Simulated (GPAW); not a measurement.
# CrB2 (P6/mmm) in GPAW: band structure with PBEsol

Aim: the band structure of CrB2 with PBEsol.

Program: GPAW 26.7.0. These are calculated values, not measurements. Logs are shortened: lines on timing, memory, paths and dates and some standing lists are left out, and cuts for length are marked. The log counts tension as positive stress, the text compression.

**1. The crystal as given**

It takes space group P6/mmm (No. 191, hexagonal). The conventional cell has a = 2.970 Å, b = 2.970 Å, c = 3.070 Å, α = 90.00°, β = 90.00°, γ = 120.00°. Around Cr (site symmetry 6/mmm) lie 12 B at 2.30 Å. B (site symmetry -6m2) is surrounded by 3 B at 1.71 Å.

**2. Band structure, PBEsol, collinear spin, ferromagnetic start**

Contents of run.py:

```python
from ase import Atoms
from ase.dft.bandgap import bandgap
from ase.io import write
from ase.units import GPa
from gpaw import GPAW, PW, setup_paths

setup_paths.insert(0, '.')

atoms = Atoms(['Cr', 'B', 'B'],
              cell=[[2.97, 0.0, 0.0],
                    [-1.485, 2.5720954492, 0.0],
                    [0.0, 0.0, 3.07]],
              scaled_positions=[[0.0, 0.0, 0.0],
                                [0.6666666667, 0.3333333333, 0.5],
                                [0.3333333333, 0.6666666667, 0.5]],
              pbc=True)
atoms.set_initial_magnetic_moments([3.0, 0.0, 0.0])

calc = GPAW(mode=PW(800),
            xc='PBEsol',
            kpts={'size': (8, 8, 7), 'gamma': True},
            occupations={'name': 'fermi-dirac', 'width': 0.05},
            nbands=16,
            convergence={'density': 1e-05, 'energy': 1e-05},
            maxiter=150,
            txt='gpaw.txt')
atoms.calc = calc
energy = atoms.get_potential_energy()
forces = atoms.get_forces()
stress = atoms.get_stress()
calc.write('gs.gpw')
write('result.traj', atoms)
print(f'Energy: {energy:.6f} eV')
print('Forces (eV/A):')
print(forces.round(4))
print('Stress (GPa):', (stress / GPa).round(3))
print('Moments:', calc.get_magnetic_moments().round(3))
print('Fermi level:', round(calc.get_fermi_level(), 4), 'eV')
print(f'Gap: {bandgap(calc)[0]:.4f} eV, direct: {bandgap(calc, direct=True)[0]:.4f} eV')

path = atoms.cell.bandpath('GMKGALHA,LM,KH', npoints=80, eps=1e-4)
bs_calc = calc.fixed_density(kpts=path, symmetry='off', nbands=25,
                             convergence={'bands': 'CBM+6.0', 'eigenstates': 1e-6}, txt='bands.txt')
bs = bs_calc.band_structure()
bs.write('bs.json')
print(f'Gap on the path: {bandgap(bs_calc)[0]:.4f} eV')
```

Potentials or basis: PAW data sets generated in the run's folder for this functional, pw.

Launch:

```sh
$ gpaw-setup -f PBEsol B Cr
$ OMP_NUM_THREADS=1 python run.py
```

gpaw.txt:

```text
__  _  _
 | _ |_)|_||  |
 |__||  | ||/\| - 26.7.0

Input parameters:
  mode=PW(ecut=800.0),
  convergence={'density': 1e-05, 'energy': 1e-05},
  kpts=MonkhorstPack(size=(8, 8, 7), gamma=True),
  maxiter=150,
  nbands=16,
  occupations=Occupations(name='fermi-dirac', width=0.05),
  xc=XC(name='PBEsol')

Diagonalizing LCAO Hamiltonian
Converting LCAO to pw mode

        B
           B

       Cr

Atoms  # Å, Bohr magnetons
|   | symbol |         x |        y |        z |    initial magnetic moments |
|---|--------|-----------|----------|----------|-----------------------------|
| 0 |     Cr |  0.000000 | 0.000000 | 0.000000 | ( 0.0000,  0.0000,  3.0000) |
| 1 |      B |  1.485000 | 0.857365 | 1.535000 | ( 0.0000,  0.0000,  0.0000) |
| 2 |      B | -0.000000 | 1.714730 | 1.535000 | ( 0.0000,  0.0000,  0.0000) |

Unit cell  # Å
| periodic |         x |        y |        z |  lengths |     angles |
|----------|-----------|----------|----------|----------|------------|
|      yes |  2.970000 | 0.000000 | 0.000000 | 2.970000 |  90.000000 |
|      yes | -1.485000 | 2.572095 | 0.000000 | 2.970000 |  90.000000 |
|      yes |  0.000000 | 0.000000 | 3.070000 | 3.070000 | 120.000000 |

Number of symmetries: 24
Symmetry operations  # r_c * U_cc + t_c -> r_c
|    | kind |            matrix            |
|----|------|------------------------------|
|  0 |  σ   |  1, 1, 0,  0,-1, 0,  0, 0, 1 |
|  1 |  C2  |  1, 1, 0,  0,-1, 0,  0, 0,-1 |
|  2 |  C6  |  1, 1, 0, -1, 0, 0,  0, 0, 1 |
|  3 |  S6  |  1, 1, 0, -1, 0, 0,  0, 0,-1 |
|  4 |  E   |  1, 0, 0,  0, 1, 0,  0, 0, 1 |
|  5 |  σ   |  1, 0, 0,  0, 1, 0,  0, 0,-1 |
|  6 |  σ   |  1, 0, 0, -1,-1, 0,  0, 0, 1 |
|  7 |  C2  |  1, 0, 0, -1,-1, 0,  0, 0,-1 |
|  8 |  σ   |  0, 1, 0,  1, 0, 0,  0, 0, 1 |
|  9 |  C2  |  0, 1, 0,  1, 0, 0,  0, 0,-1 |
| 10 |  C3  |  0, 1, 0, -1,-1, 0,  0, 0, 1 |
| 11 |  S3  |  0, 1, 0, -1,-1, 0,  0, 0,-1 |
| 12 |  C6  |  0,-1, 0,  1, 1, 0,  0, 0, 1 |
| 13 |  S6  |  0,-1, 0,  1, 1, 0,  0, 0,-1 |
| 14 |  σ   |  0,-1, 0, -1, 0, 0,  0, 0, 1 |
| 15 |  C2  |  0,-1, 0, -1, 0, 0,  0, 0,-1 |
| 16 |  σ   | -1, 0, 0,  1, 1, 0,  0, 0, 1 |
| 17 |  C2  | -1, 0, 0,  1, 1, 0,  0, 0,-1 |
| 18 |  C2  | -1, 0, 0,  0,-1, 0,  0, 0, 1 |
| 19 |  i   | -1, 0, 0,  0,-1, 0,  0, 0,-1 |
| 20 |  C3  | -1,-1, 0,  1, 0, 0,  0, 0, 1 |
| 21 |  S3  | -1,-1, 0,  1, 0, 0,  0, 0,-1 |
| 22 |  σ   | -1,-1, 0,  0, 1, 0,  0, 0, 1 |
| 23 |  C2  | -1,-1, 0,  0, 1, 0,  0, 0,-1 |

BZ-sampling:
  Number of BZ points: 448
  Number of IBZ points: 40

  Monkhorst-Pack size: [8, 8, 7]
  Monkhorst-Pack shift: [0.0625, 0.0625, 0.0]

K-points  # in reciprocal-cell coordinates
|     |                                coordinates |     weight |
|-----|--------------------------------------------|------------|
|   0 | (  0.00000000,   0.00000000,   0.00000000) | 0.00223214 |
|   1 | (  0.00000000,   0.00000000,   0.14285714) | 0.00446429 |
|   2 | (  0.00000000,   0.00000000,   0.28571429) | 0.00446429 |
|   3 | (  0.00000000,   0.00000000,   0.42857143) | 0.00446429 |
|   4 | (  0.12500000,   0.00000000,   0.00000000) | 0.01339286 |
|   5 | (  0.12500000,   0.00000000,   0.14285714) | 0.02678571 |
|   6 | (  0.12500000,   0.00000000,   0.28571429) | 0.02678571 |
|   7 | (  0.12500000,   0.00000000,   0.42857143) | 0.02678571 |
|   8 | (  0.25000000,  -0.12500000,   0.00000000) | 0.01339286 |
|   9 | (  0.25000000,  -0.12500000,   0.14285714) | 0.02678571 |
| ... |                                            |            |
|  39 | (  0.50000000,   0.50000000,   0.42857143) | 0.01339286 |

Plane wave coefficients: 1216
Cutoff: 800.0 eV

Spin-components: 2 (collinear spins)
Bands:           16
Projectors:      16
Spin-degeneracy: 1
Datatype:        complex128

Parallelization:
  kpt:    1
  domain: 1
  band:   1

Density:
  Valence electrons: 12.0
  Components: 2
  Grid points: [20 20 21]
  Charge: 0.0  # |e|

Potential:
  Grid points: [20 20 21]

species:
  Cr:
    name:    Chromium
    Z:       24.0
    valence: 6
    core:    18
    charge:  0.0  # [|e|]
    compensation charges:
      type: gauss
      rc: 0.35  # [Å]
      lmax: 2
    cutoffs:
      filter: 2.14  # [Å]
      core: 3.04  # [Å]
    projectors
    | kind |    occ | energy [eV] | rcut [Å] |
    |------|--------|-------------|----------|
    |   4s |  1.000 |      -4.015 |    1.164 |
    |   4p |  0.000 |      -0.955 |    1.217 |
    |   3d |  5.000 |      -2.928 |    1.111 |
    |    s |        |      23.196 |    1.164 |
    |    p |        |      26.257 |    1.217 |
    |    d |        |      24.283 |    1.111 |

    Using partial waves for Cr as LCAO basis

  B:
    name:    Boron
    Z:       5.0
    valence: 3
    core:    2
    charge:  0.0  # [|e|]
    compensation charges:
      type: gauss
      rc: 0.20  # [Å]
      lmax: 2
    cutoffs:
      filter: 1.14  # [Å]
      core: 1.42  # [Å]
    projectors
    | kind |    occ | energy [eV] | rcut [Å] |
    |------|--------|-------------|----------|
    |   2s |  2.000 |      -9.361 |    0.635 |
    |   2p |  1.000 |      -3.555 |    0.635 |
    |    s |        |      17.850 |    0.635 |
    |    p |        |      23.657 |    0.635 |
    |    d |        |       0.000 |    0.635 |

    Using partial waves for B as LCAO basis

Reference energy: -29884.838803  # eV

eigensolver:
  PPCG
  Converge bands: occupied
  niter=2

density mixing:
  MSR1-Mixer
  Pratt-step length: 0.05
  Maximum mixing coefficient: 0.75
  Old densities: 10
  SVD Regularization: 0.005
  Good broyden scale: 1.0
  Trust region scale: 1.0
  Backstep threshold: 4.0
  History deletion threshold: 6.0
  Fourier metric: weight=20.0, sigma=0.015

occupation numbers:
  Fermi-Dirac:
    width: 0.0500  # eV

poisson solver:
  ecut: 6400.0  # eV

xc functional:
  name: PBEsol with 2 nearest neighbor stencil

convergence criteria:
- Maximum integral of absolute [dens]ity change: 1e-05 electrons / valence electron
- Maximum [total energy] change in last 3 cyles: 1e-05 eV / valence electron
- Maximum integral of absolute [eigenst]ate change: 4e-08 eV^2 / valence electron
maximum number of iterations: 150

SCF iterations
|iter     | |      energy | eigst |  dens |  magmom |
|---------|-|-------------|-------|-------|---------|
|iter:   1| |  -25.770103 | +0.32 |       |  +2.9939|
|iter:   2| |  -25.529500 | -1.65 | -0.63 |  +2.9306|
|iter:   3| |  -25.240590 | -1.69 | -0.70 |  +2.5803|
|iter:   4| |  -25.279351 | -2.59 | -0.98 |  +2.3193|
|iter:   5| |  -25.344909 | -2.65 | -1.12 |  +1.8356|
|iter:   6| |  -25.361464 | -3.06 | -1.55 |  +1.5041|
|iter:   7| |  -25.362738 | -3.95 | -1.99 |  +1.3848|
|iter:   8| |  -25.364789 | -4.00 | -2.09 |  +1.2944|
|iter:   9| |  -25.366478 | -4.03 | -2.37 |  +1.1946|
|iter:  10| |  -25.366712 | -4.71 | -2.77 |  +1.1636|
|iter:  11| |  -25.366678 | -5.44 | -3.07 |  +1.1837|
|iter:  12| |  -25.366692c| -6.62 | -3.73 |  +1.1796|
|iter:  13| |  -25.366697c| -7.50c| -4.13 |  +1.1780|
|iter:  14| |  -25.366697c| -7.95c| -4.87 |  +1.1781|
|iter:  15| |  -25.366697c| -8.69c| -5.62c|  +1.1781|

Converged in 15 steps
Energy contributions relative to reference atoms: (reference = -29884.838803)

Energy contributions:
  Kinetic:          -2.946688
  Coulomb:           0.005836
  Zero:              0.250819
  External:          0.000000
  Xc:              -22.668339
  Entropy:          -0.016650
  Spinorbit:         0.000000
  ----------------------------
  Free energy:     -25.375021
  Extrapolated:    -25.366697

dipole moment: (-3.641104, -6.306577, -7.527401)  # |e|*Ang

Total magnetic moment: (0.000000, 0.000000, 1.178114)

Local magnetic moments
|        x |        y |         z |
|----------|----------|-----------|
| 0.000000 | 0.000000 |  1.153931 |  # Cr   0
| 0.000000 | 0.000000 | -0.007674 |  # B    1
| 0.000000 | 0.000000 | -0.007674 |  # B    2

Fermi level: 11.891
Eigenvalues  # (at kpt = [0.000, 0.000, 0.000])
| band index |      eig [eV] | occ [0-1] |      eig [eV] | occ [0-1] |
|------------|---------------|-----------|---------------|-----------|
|          0 |        -2.802 |     1.000 |        -2.736 |     1.000 |
|          1 |         8.091 |     1.000 |         8.511 |     1.000 |
|          2 |         8.091 |     1.000 |         8.511 |     1.000 |
|          3 |         8.231 |     1.000 |         9.184 |     1.000 |
|          4 |         9.156 |     1.000 |         9.370 |     1.000 |
|          5 |        11.410 |     1.000 |        12.267 |     0.001 |
|          6 |        11.410 |     1.000 |        12.267 |     0.001 |
|          7 |        13.978 |     0.000 |        14.602 |     0.000 |
|          8 |        13.978 |     0.000 |        14.602 |     0.000 |
|          9 |        17.170 |     0.000 |        17.245 |     0.000 |
|         10 |        17.170 |     0.000 |        17.245 |     0.000 |
|         11 |        19.283 |     0.000 |        19.241 |     0.000 |
|         12 |        19.854 |     0.000 |        20.519 |     0.000 |
|         13 |        22.026 |     0.000 |        21.952 |     0.000 |
|        ... |               |           |               |           |
|         15 |        22.788 |     0.000 |        23.671 |     0.000 |

No gap
No difference between direct/indirect transitions

Forces  # eV/Ang
|        x |        y |       z |
|----------|----------|---------|
|  0.00000 |  0.00000 | 0.00000 |  # Cr   0
|  0.00000 |  0.00000 | 0.00000 |  # B    1
| -0.00000 | -0.00000 | 0.00000 |  # B    2

Stress tensor  # eV/Ang^3
|         x |         y |        z |
|-----------|-----------|----------|
|  0.050502 | -0.000000 | 0.000000 |
| -0.000000 |  0.050502 | 0.000000 |
|  0.000000 |  0.000000 | 0.082201 |

# Writing to gs.gpw (mode='')
```

Wall time 44 s (1 thread of Intel Xeon 6975P-C (Granite Rapids), shared host); peak memory 0.31 GiB.

Results:

* Free energy: -25.3750 eV
* Pressure: -9.8 GPa
* Band gap along the path: none (metal or under the smearing width)
* Net moment: 1.18 μB per cell
* Site moments: Cr +1.15; B -0.01 μB

Stress tensor (GPa, compression positive):
```
 -8.09   0.00   0.00
  0.00  -8.09   0.00
  0.00   0.00 -13.17
```

Levels at the corners of the path, in eV from the Fermi level:
Spin up:
| point | band 5 | band 6 | band 7 | band 8 | band 9 | band 10 |
| --- | --- | --- | --- | --- | --- | --- |
| Γ | -2.74 | -0.48 | -0.48 | 2.09 | 2.09 | 5.28 |
| M | -3.74 | -0.85 | -0.05 | 0.44 | 3.46 | 5.69 |
| K | -2.92 | -0.64 | -0.64 | -0.53 | 5.62 | 5.62 |
| Γ | -2.74 | -0.48 | -0.48 | 2.09 | 2.09 | 5.28 |
| A | -1.68 | -1.68 | -0.86 | -0.86 | -0.62 | 6.70 |
| L | -4.44 | -0.22 | 0.08 | 2.18 | 2.53 | 3.28 |
| H | -4.44 | -0.26 | 1.93 | 1.93 | 1.99 | 1.99 |
| A | -1.68 | -1.68 | -0.86 | -0.86 | -0.62 | 6.70 |
| L | -4.44 | -0.22 | 0.08 | 2.18 | 2.53 | 3.28 |
| M | -3.74 | -0.85 | -0.05 | 0.44 | 3.46 | 5.69 |
| K | -2.92 | -0.64 | -0.64 | -0.53 | 5.62 | 5.62 |
| H | -4.44 | -0.26 | 1.93 | 1.93 | 1.99 | 1.99 |
Spin down:
```tsv
point	band 2	band 3	band 4	band 5	band 6	band 7	band 8	band 9
Γ	-3.38	-3.38	-2.71	-2.52	0.38	0.38	2.71	2.71
M	-10.28	-4.01	-3.63	-2.84	-0.03	1.07	1.82	3.47
K	-9.24	-8.26	-2.41	-2.41	0.28	0.28	0.92	5.96
Γ	-3.38	-3.38	-2.71	-2.52	0.38	0.38	2.71	2.71
A	-8.81	-1.36	-1.36	-0.90	-0.90	-0.70	-0.70	0.98
L	-8.41	-5.34	-4.54	-4.37	1.22	1.50	2.96	3.17
H	-9.02	-6.71	-4.12	-4.12	1.48	2.75	2.75	2.83
A	-8.81	-1.36	-1.36	-0.90	-0.90	-0.70	-0.70	0.98
L	-8.41	-5.34	-4.54	-4.37	1.22	1.50	2.96	3.17
M	-10.28	-4.01	-3.63	-2.84	-0.03	1.07	1.82	3.47
K	-9.24	-8.26	-2.41	-2.41	0.28	0.28	0.92	5.96
H	-9.02	-6.71	-4.12	-4.12	1.48	2.75	2.75	2.83
```

Caveat: a cell with one magnetic atom can't hold antiferromagnetic order, which such compounds often take.

**3. For comparison**

An earlier run on the cell as given: functional PBEsol; potentials or basis PAW data sets generated in the run's folder for this functional; cutoff 800 eV; basis pw; k mesh 10 × 10 × 9; occupations fermi-dirac, width 0.05 eV; collinear spin, ferromagnetic start; starting moments [3.0, 0.0, 0.0] μB.

- Pressure: -9.5 GPa
- Band gap on the k mesh: none (metal or under the smearing width)
- Net moment: 1.23 μB per cell
- Site moments: Cr +1.21; B -0.01 μB
